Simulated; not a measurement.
# TiAu (Pmma): single point with B3LYP

Aim: the single point of TiAu with B3LYP.

Everything below comes from runs of the program. Logs are shortened: lines on timing, memory, paths and dates and some standing lists are left out, and cuts for length are marked.

## (1) The crystal as given

The structure is orthorhombic, space group Pmma (No. 51). The conventional cell has a = 4.615 Å, b = 2.955 Å, c = 4.948 Å, α = 90.00°, β = 90.00°, γ = 90.00°. Around Au (site symmetry mm2) lie 8 Ti at 2.83 to 2.90 Å and 4 Au at 2.89 to 2.96 Å. Ti (site symmetry mm2) has 8 Au at 2.83 to 2.90 Å and 4 Ti at 2.91 to 2.96 Å as nearest neighbours.

The cell is a database's computed one.

## (2) Single point, B3LYP

The input, input.yaml:

```yaml
crystal:
  lattice:
    - [4.61507137, 0.0, 0.0]
    - [0.0, 2.9551944, 0.0]
    - [0.0, 0.0, 4.947513]
  atoms:
    - { symbol: Au, position: [0.75, 0.5, 0.67588952] }
    - { symbol: Au, position: [0.25, 0.5, 0.32411048] }
    - { symbol: Ti, position: [0.75, 0.0, 0.17980949] }
    - { symbol: Ti, position: [0.25, 0.0, 0.82019051] }
hamiltonian:
  xc: b3lyp
  pseudopotentials: { kind: paw }
kpoints:
  mp_grid: { grid: [3, 5, 3] }
scf:
  occupations: { method: fermi_dirac, width: 0.05 }
output:
  forces: true
  stress: true
  eigenvalues: true
```

Potentials or basis: built-in PAW.

The run is started by

```
$ dft run input.yaml --threads 2 --pin off --max-ram 5632MiB --backend cpu --events-out ev --progress --plain --runs-dir out
```

The log of the run:

```text
Warning: output.stress: scf.convergence.dr2_threshold = 1e-7 eV (the SCF's general default) is looser than the 4e-10 eV advised for a printed stress (1e-10 eV for each atom of the cell: 4). What an SCF threshold leaves in a stress goes as its square root, and in the free energy as the threshold itself, and one threshold admits the most on a small cell: of the crystals measured, under no hybrid functional and no lock of the moments, on runs that ended without the residual-converged pass, on stresses that held no estimate of that error, the worst erred by over 100 MPa in a component at 1e-7 eV an atom and by under 5 at 1e-10. Set scf.convergence.dr2_threshold to 4e-10 eV or tighter. The threshold is an SCF's pass mark: one that does not reach it within its budget of iterations ends unconverged, or closes short of it on a stop that the run arms, and scf.convergence.dr2_threshold's page says what that costs each kind of run
Warning: output.stress: scf.exx.energy_threshold = 1e-6 eV is looser than the 4e-8 eV advised for a stress under a hybrid functional (1e-8 eV for each atom of the cell: 4). Every SCF of the exchange loop can meet its threshold on dr2 while the loop round them stops early: no threshold on dr2 bounds what that leaves in the stress. Set scf.exx.energy_threshold to 4e-8 eV or tighter. The threshold is the loop's pass mark: a loop that does not reach it within its budget of cycles ends unconverged, and scf.exx.energy_threshold's page has the law
Warning: RAYON_NUM_THREADS=2 ignored (pool sized by the plan → 2); use --threads N
Engine: dft, aarch64-unknown-linux-gnu
Pseudopotentials: kind: paw
Pseudopotential: Au, paw, valence charge 19, recommended cutoff 420 eV (normal), Au.paw
Pseudopotential: Ti, paw, valence charge 12, recommended cutoff 420 eV (normal), Ti.paw
Functional definition: B3LYP
  parameter a0 = 0.2
  parameter ax = 0.72
  parameter ac = 0.81
  exchange = (1 - a0 - ax)*slater_x + ax*b88_x + a0*exact_x
  correlation = (1 - ac)*vwn_rpa_c + ac*lyp_c
Crystal: 4 atoms, lattice volume = 67.476 Å³
Basis set: ecut = 420 eV, 1311 PW (Γ), exchange–correlation on 64×40×72 points (8 copies of the dense FFT grid, shifted against one another)
Bands: 38, of which v1, the nominal top of the filled ones, is band 31 counted from 1 (30 counted from 0)
Symmetry: 8 space group operations
Space group: Pmma (ITA 51), of the structure as read, at distance tolerance 4.1e-5 Å
k-points: 12 of 45
Non-local potential: Au, projectors of the file, l = 0: 3, l = 1: 2, l = 2: 2, l = 3: 1
Non-local potential: Ti, projectors of the file, l = 0: 3, l = 1: 2, l = 2: 3, l = 3: 1
PAW form: soft (Blöchl's): semilocal exchange-correlation on the pseudo side does not see the compensation charge
PAW frozen core: Au, regenerated for the run's functional, and the local potential with it (the file was generated under x = pbe(κ = 0.804, μ = 0.2195149727645171), c = pbe(β = 0.06672455060314922))
PAW frozen core: Ti, regenerated for the run's functional, and the local potential with it (the file was generated under x = pbe(κ = 0.804, μ = 0.2195149727645171), c = pbe(β = 0.06672455060314922))
PAW one-centre angular grid: Au, 590 points (default); XC on 64 Gauss nodes
PAW one-centre angular grid: Ti, 590 points (default); XC on 64 Gauss nodes
Initial density: superposition of atomic densities (neutral atoms: chi_scale 0, normalization atom), corrected by the library's trained network
Initial wavefunctions: pseudopotential atomic-orbital guess
Functional: x = 0.1 slater + 0.9 b88, c = 0.19 vwn_rpa + 0.81 lyp, warm-up for x = 0.08 slater + 0.72 b88 + 0.2 exact, c = 0.19 vwn_rpa + 0.81 lyp
SCF iter   1: F=—  HF=-31338.023094 eV  |F-HF|=—  |Δ(HF+E_count)|=         —  Δρ=1.79e-2  dr2=2.47e-1  ethr=1.77e-3  ⟨swp⟩=5.3  Hψ=1707  notcnv=0
preconditioner: auto → Kerker (q_TF=auto, 2.690 Å⁻¹)  [metal: Δε(μ)=0.012 eV  Ē_g=5.414 eV  σ=0.050 eV  W_gap=0.06  n_scr=20 (ndim 8)  ℏωp=24.8 eV  f_vac=0.000  D(μ)=10.24/eV (n_scr^D=170)]
SCF iter   2: F=—  HF=-31337.991812 eV  |F-HF|=—  |Δ(HF+E_count)|=   3.13e-2  Δρ=9.42e-3  dr2=7.23e-2  ethr=3.99e-4  ⟨swp⟩=2.2  Hψ=917  notcnv=0  defer=1
iter 3 solved again at ethr=7.75e-6 eV; its pass at ethr=1.17e-4 eV (dr2=4.81e-3 eV) is discarded
SCF iter   3: F=—  HF=-31337.988375 eV  |F-HF|=—  |Δ(HF+E_count)|=   3.44e-3  Δρ=2.47e-3  dr2=4.88e-3  ethr=7.75e-6  ⟨swp⟩=2.4  Hψ=1968  notcnv=0
SCF iter   4: F=—  HF=-31337.988508 eV  |F-HF|=—  |Δ(HF+E_count)|=   1.33e-4  Δρ=1.05e-3  dr2=1.13e-3  ethr=7.75e-6  ⟨swp⟩=3.6  Hψ=951  notcnv=0
SCF iter   5: F=—  HF=-31337.988600 eV  |F-HF|=—  |Δ(HF+E_count)|=   9.23e-5  Δρ=4.15e-4  dr2=1.31e-4  ethr=1.82e-6  ⟨swp⟩=3.9  Hψ=945  notcnv=0
SCF iter   6: F=—  HF=-31337.988588 eV  |F-HF|=—  |Δ(HF+E_count)|=   1.25e-5  Δρ=1.29e-4  dr2=1.31e-5  ethr=2.12e-7  ⟨swp⟩=3.1  Hψ=893  notcnv=0
SCF iter   7: F=—  HF=-31337.988587 eV  |F-HF|=—  |Δ(HF+E_count)|=   4.68e-7  Δρ=3.88e-5  dr2=1.40e-6  ethr=2.12e-8  ⟨swp⟩=4.8  Hψ=1071  notcnv=0
SCF iter   8: F=—  HF=-31337.988587 eV  |F-HF|=—  |Δ(HF+E_count)|=   1.23e-7  Δρ=1.22e-5  dr2=1.46e-7  ethr=2.25e-9  ⟨swp⟩=3.6  Hψ=908  notcnv=0
SCF iter   9: F=—  HF=-31337.988587 eV  |F-HF|=—  |Δ(HF+E_count)|=  8.84e-10  Δρ=2.99e-6  dr2=7.10e-9  ethr=2.36e-10  ⟨swp⟩=4.6  Hψ=1008  notcnv=0
SCF iter  10: F=—  HF=-31337.988587 eV  |F-HF|=—  |Δ(HF+E_count)|=  6.88e-10  Δρ=1.38e-6  dr2=2.00e-9  ethr=1.14e-11  ⟨swp⟩=3.5  Hψ=989  notcnv=0
SCF iter  11: F=-31337.988587 eV  HF=-31337.988587 eV  |F-HF|=0.00e0  |Δ(HF+E_count)|=  5.46e-11  Δρ=2.62e-7  dr2=4.33e-11  ethr=3.22e-12  ⟨swp⟩=4.1  Hψ=932  notcnv=0
SCF 1 converged in 11 iterations: F = -31337.988587 eV  dr2 = 4.33e-11
Initial density: handed on by an earlier stage of this run
Initial wavefunctions: those handed on with the density
Functional: x = 0.08 slater + 0.72 b88 + 0.2 exact, c = 0.19 vwn_rpa + 0.81 lyp
Frozen-core exchange: fock
iter 1 solved again at ethr=1.18e-3 eV; its pass at ethr=1.00e-1 eV (dr2=7.30e-1 eV) is discarded
[... 55 lines left out ...]
SCF iter  25: F=-31337.912001 eV  HF=-31337.912057 eV  |F-HF|=5.64e-5  |Δ(HF+E_count)|=   8.02e-4  Δρ=3.18e-4  dr2=2.00e-4  ethr=2.51e-11  ⟨swp⟩=6.8  Hψ=2223  notcnv=0
SCF iter  26: F=-31337.912070 eV  HF=-31337.912202 eV  |F-HF|=1.32e-4  |Δ(HF+E_count)|=   1.45e-4  Δρ=4.02e-4  dr2=2.34e-4  ethr=2.51e-11  ⟨swp⟩=6.1  Hψ=2194  notcnv=0
SCF iter  27: F=-31337.912230 eV  HF=-31337.912233 eV  |F-HF|=2.67e-6  |Δ(HF+E_count)|=   3.09e-5  Δρ=2.27e-4  dr2=6.25e-5  ethr=2.51e-11  ⟨swp⟩=6.0  Hψ=2154  notcnv=0
SCF iter  28: F=-31337.912281 eV  HF=-31337.912297 eV  |F-HF|=1.63e-5  |Δ(HF+E_count)|=   6.37e-5  Δρ=2.25e-4  dr2=4.95e-5  ethr=2.51e-11  ⟨swp⟩=5.9  Hψ=2072  notcnv=0
SCF iter  29: F=-31337.912345 eV  HF=-31337.912349 eV  |F-HF|=4.01e-6  |Δ(HF+E_count)|=   5.17e-5  Δρ=6.47e-5  dr2=6.19e-6  ethr=2.51e-11  ⟨swp⟩=6.0  Hψ=2151  notcnv=0
SCF iter  30: F=-31337.912349 eV  HF=-31337.912350 eV  |F-HF|=3.24e-7  |Δ(HF+E_count)|=   1.12e-6  Δρ=2.48e-5  dr2=8.09e-7  ethr=2.51e-11  ⟨swp⟩=5.3  Hψ=1891  notcnv=0
SCF 4 stopped early in 30 iterations: F = -31337.912349 eV  dr2 = 8.09e-7
  Residual-converged pass: ⟨swp⟩=2.0  Hψ=589  notcnv=0  max |occ|·‖R‖ = 6.5e-6 eV (tolerance 6.7e-6 eV)  dr2=8.09e-7  dr2_onsite=4.16e-8  max |Δocc| = 4.0e-13
hybrid outer 3: dexx = +2.509e-2 eV, tail = 3.35e-2 eV, Δε = 4.46e-1 eV (about 6.14e-2 eV left of the loop's levels), ΔF = 4.83e-2 eV/Å (tail 5.62e-1)
Frozen-core exchange: fock
SCF iter   1: F=—  HF=-31337.912734 eV  |F-HF|=—  |Δ(HF+E_count)|=         —  Δρ=2.86e-5  dr2=4.91e-7  ethr=8.27e-8  ⟨swp⟩=4.1  Hψ=1035  notcnv=0
preconditioner: auto → none  [insulator: Δε(μ)=0.274 eV  Ē_g=7.007 eV  σ=0.050 eV  W_gap=0.71  n_scr=20 (ndim 8)  ℏωp=24.8 eV  f_vac=0.000  D(μ)=0.84/eV (n_scr^D=4)]
SCF iter   2: F=—  HF=-31337.912735 eV  |F-HF|=—  |Δ(HF+E_count)|=   5.49e-7  Δρ=2.08e-5  dr2=1.48e-7  ethr=4.78e-10  ⟨swp⟩=4.6  Hψ=1137  notcnv=0
SCF iter   3: F=—  HF=-31337.912735 eV  |F-HF|=—  |Δ(HF+E_count)|=   1.53e-7  Δρ=1.26e-5  dr2=9.48e-8  ethr=1.53e-10  ⟨swp⟩=4.4  Hψ=1124  notcnv=0
SCF iter   4: F=—  HF=-31337.912735 eV  |F-HF|=—  |Δ(HF+E_count)|=   4.81e-8  Δρ=7.34e-6  dr2=7.81e-8  ethr=1.26e-10  ⟨swp⟩=4.9  Hψ=1179  notcnv=0
SCF iter   5: F=—  HF=-31337.912735 eV  |F-HF|=—  |Δ(HF+E_count)|=   1.97e-8  Δρ=2.10e-6  dr2=1.63e-9  ethr=1.23e-10  ⟨swp⟩=3.7  Hψ=969  notcnv=0  defer=1
SCF iter   6: F=-31337.912735 eV  HF=-31337.912735 eV  |F-HF|=2.18e-11  |Δ(HF+E_count)|=  2.66e-10  Δρ=3.85e-7  dr2=6.74e-11  ethr=2.46e-12  ⟨swp⟩=4.2  Hψ=1151  notcnv=0
SCF 5 converged in 6 iterations: F = -31337.912735 eV  dr2 = 6.74e-11
  Residual-converged pass: ⟨swp⟩=3.0  Hψ=979  notcnv=0  max |occ|·‖R‖ = 2.6e-7 eV (tolerance 2.7e-7 eV)  dr2=6.90e-11  dr2_onsite=1.12e-11  max |Δocc| = 1.9e-14
hybrid outer 4: dexx = +1.687e-6 eV, tail = 5.00e-5 eV, Δε = 5.37e-3 eV (about 1.08e-3 eV left of the loop's levels), ΔF = 5.30e-3 eV/Å (tail 6.16e-2)
Frozen-core exchange: fock
SCF iter   1: F=—  HF=-31337.912735 eV  |F-HF|=—  |Δ(HF+E_count)|=         —  Δρ=9.85e-7  dr2=2.69e-10  ethr=1.60e-11  ⟨swp⟩=5.9  Hψ=1216  notcnv=0
preconditioner: auto → none  [insulator: Δε(μ)=0.273 eV  Ē_g=7.007 eV  σ=0.050 eV  W_gap=0.71  n_scr=20 (ndim 8)  ℏωp=24.8 eV  f_vac=0.000  D(μ)=0.85/eV (n_scr^D=4)]
SCF iter   2: F=-31337.912735 eV  HF=-31337.912735 eV  |F-HF|=1.82e-11  |Δ(HF+E_count)|=  1.46e-10  Δρ=6.33e-7  dr2=8.77e-11  ethr=1.58e-12 (applied; sched 1.00e-12)  ⟨swp⟩=3.4  Hψ=876  notcnv=0
SCF 6 converged in 2 iterations: F = -31337.912735 eV  dr2 = 8.77e-11
  Residual-converged pass: ⟨swp⟩=3.3  Hψ=1019  notcnv=0  max |occ|·‖R‖ = 2.6e-7 eV (tolerance 2.7e-7 eV)  dr2=8.75e-11  dr2_onsite=3.02e-11  max |Δocc| = 8.6e-14
hybrid outer 5: dexx = +3.240e-10 eV, tail = 1.20e-9 eV, Δε = 3.11e-5 eV (about 8.97e-5 eV left of the loop's levels), ΔF = 4.88e-5 eV/Å (tail 2.58e-4)
at 16 of the mixer's solves, all of them in the SCFs whose states led to this one, it left a direction of its history that read negative out of its fit and stepped the other way along it
hybrid SCF converged: 5 outer / 55 inner (+11 warm-up), last move |dexx| = 3.24e-10 eV, tail = 1.20e-9 eV
Stability not checked: this state was not tested for a lower state beside it, because the functional holds exact exchange (a hybrid, or Hartree-Fock), whose exchange loop this test does not read (fock_operator; see scf.lower_state_search)
Free energy (F): -31337.912735 eV
Frozen-core exchange: fock
Harris-Foulkes:  -31337.912735 eV  (|F-HF|=1.82e-11)
Internal energy: -31337.905369 eV  (E = F + TS)
E sigma→0 (E₀):  -31337.909052 eV
Entropy (-TS):   -0.007366 eV (-1.842 meV/atom)
Fermi energy:    17.974334 eV
--- Per-component energies (eV) ---
  E_band       = -896.276513
  E_kinetic    = 1754.307629
  E_local      = -5304.198108  (includes V_loc(G=0)·N_el)
  E_nonlocal   = 154.154611
  E_hartree    = 2242.063067
  E_xc         = -532.213171
  E_vxc        = -646.471878  (∫ρ·V_xc dr)
  E_exx        = -196.136341  (= α·E_x^exact, valence–valence)
  E_paw        = -21467.021407  (= ΣΔE_a)
  E_vpaw       = -945.925082  (= ΣTr[D̂ρ^β])
  E_aug_tail   = 0.002902  (compensation charges beyond the density's cutoff)
  E_ewald      = -7985.895738
  E_core_change = -2.968813  (= ΣΔE_core)
  E_smearing   = -0.007366  (= −TS)
  E_closure    = -0.000000  (closes the sum)
  Σ components = -31337.912735   (vs F -31337.912735, Δ=-3.64e-12)
--- Forces (eV/Å), atoms counted from 1 ---
  atom   1  Au     0.00000000     0.00000000     0.18192790
  atom   2  Au     0.00000000     0.00000000    -0.18192790
  atom   3  Ti     0.00000000     0.00000000     0.49864560
  atom   4  Ti     0.00000000     0.00000000    -0.49864560
  max |Σ_I F_I| component: 0.00e0 eV/Å
--- Stress (GPa, compression-positive) ---
        4.564943       0.000000       0.000000
        0.000000       3.204830       0.000000
        0.000000       0.000000       3.287158
  P = ⅓ Tr σ = 3.6856 GPa (36.856 kbar)
--- Band table (eV; the first three rows and the last of 12) ---
  k-point 0: bands = ["-92.3900", "-92.3859", "-43.6963", "-43.6530", "-42.7955", "-42.7595", "-42.7180", "-42.7162", "-42.6387", "-42.6278", "-18.8452", "-18.8046", "-18.6776", "-18.6227", "-18.4851", "-18.4516", "7.9815", "10.2258", "10.2617", "10.4531", "10.5849", "12.2030", "12.3490", "12.3994", "12.8608", "12.9600", "13.0693", "14.2367", "16.1924", "17.2107", "17.3169", "17.6511", "18.2630", "20.2245", "20.4011", "20.4453", "20.7964", "21.0062"]
  k-point 1: bands = ["-92.3900", "-92.3859", "-43.7018", "-43.6545", "-42.7953", "-42.7571", "-42.7164", "-42.7118", "-42.6384", "-42.6281", "-18.8387", "-18.7992", "-18.6947", "-18.6270", "-18.4856", "-18.4520", "8.7501", "10.2165", "10.4784", "10.6863", "10.9029", "11.9740", "12.2826", "12.4321", "12.6141", "12.9443", "12.9796", "12.9818", "16.0540", "16.9893", "17.1423", "17.4806", "17.6414", "19.7552", "20.0361", "20.2582", "20.3603", "21.0460"]
  k-point 2: bands = ["-92.3891", "-92.3849", "-43.6860", "-43.6403", "-42.7925", "-42.7569", "-42.7155", "-42.7135", "-42.6695", "-42.6615", "-18.8297", "-18.7889", "-18.6665", "-18.6123", "-18.6096", "-18.5658", "8.8824", "10.6176", "10.6901", "10.8935", "11.3233", "11.6283", "11.7268", "12.4104", "12.4242", "12.5909", "13.0018", "14.6179", "16.2397", "16.4708", "18.2948", "18.3077", "19.0388", "19.7801", "20.0471", "20.3876", "20.8219", "22.1423"]
  k-point 11: bands = ["-92.3865", "-92.3844", "-43.6538", "-43.6323", "-42.7813", "-42.7648", "-42.7226", "-42.7182", "-42.7079", "-42.7055", "-18.8082", "-18.7868", "-18.7804", "-18.7556", "-18.6238", "-18.5946", "10.3099", "10.4588", "10.6730", "11.0297", "11.2758", "11.5340", "11.6559", "12.1567", "12.8184", "13.4063", "14.4459", "14.8611", "16.5200", "17.3187", "17.5460", "18.6776", "19.0083", "19.5783", "20.0704", "20.3568", "20.8884", "21.3455"]
```

It took 38 s on 2 threads of Arm Neoverse V2, shared host; peak memory 1 GiB.

What came out:

* Free energy: -31337.9127 eV
* Pressure: 3.7 GPa
* Largest force: 0.499 eV/Å
* Band gap on the k mesh: none (metal or under the smearing width)

Forces on the atoms (eV/Å):
```
Au   0.000  0.000  0.182
Au   0.000  0.000 -0.182
Ti   0.000  0.000  0.499
Ti   0.000  0.000 -0.499
```

Caveat: the k mesh is coarse (spacing up to 0.45 Å⁻¹), so the values aren't converged, least of all with exact exchange; the PAW data sets come from PBE, with cores solved anew for the run's functional, which leaves a small shift of forces and pressure; the thresholds are loose for stress.
